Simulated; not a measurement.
# TeRh: all-electron results

```xyz
4
Lattice="3.9900 0.0000 0.0000 -1.9950 3.4554 0.0000 0.0000 0.0000 5.6600" Properties=species:S:1:pos:R:3 pbc="T T T"
Te    0.0000    2.3036    1.4150
Te    1.9950    1.1518    4.2450
Rh    0.0000    0.0000    0.0000
Rh    0.0000    0.0000    2.8300
```

Atom numbers follow the list: Te1, Te2, Rh3, Rh4.

The geometry is COD entry 9008916, unchecked; take it as a test cell.

No spin–orbit coupling, which matters for the heavy atoms here.

Levels of theory: DFT, PBE, all-electron LAPW, scalar-relativistic; DFT, PBE, PAW with the program's default frozen-core files, scalar-relativistic.

For LAPW: a Γ-centred 10×10×6 k mesh, Fermi–Dirac smearing of 0.03 eV, basis error target 1 meV/atom, no spin polarisation. PAW takes a cutoff of 420 eV at this cell. The runs share mesh, smearing and spin set-up. Values come from LAPW unless marked.

```yaml
Stress_xx_yy_zz_compression_positive: 6.39, 6.39, 4.70 GPa
Löwdin_charges_with_0.35_e_of_the_cell_spilling_out_of_the_atomic_basis_so_their_sizes_and_signs_hang_on_that_basis: Te1 0.24, Rh3 -0.07 e
Density_of_states_at_the_Fermi_level_0.2_eV_bin: 2.46 states/eV per cell
Band_gap: "none: bands cross the Fermi level, a metal"
Volume_per_atom: 19.51 Å³
```

**Question.** Give the computed value. Pressure at this cell.

**Answer.** 58.3 kbar.

**Question.** Predict this quantity. Bader charges (from the PAW run).

**Answer.** Te1 +0.24, Rh3 -0.24 e.

Timing: of two timed runs behind this (inputs of 4 atoms), the shorter took 33 s of wall time and the longer 96 s, on one thread (processor not recorded). The program was a development build.
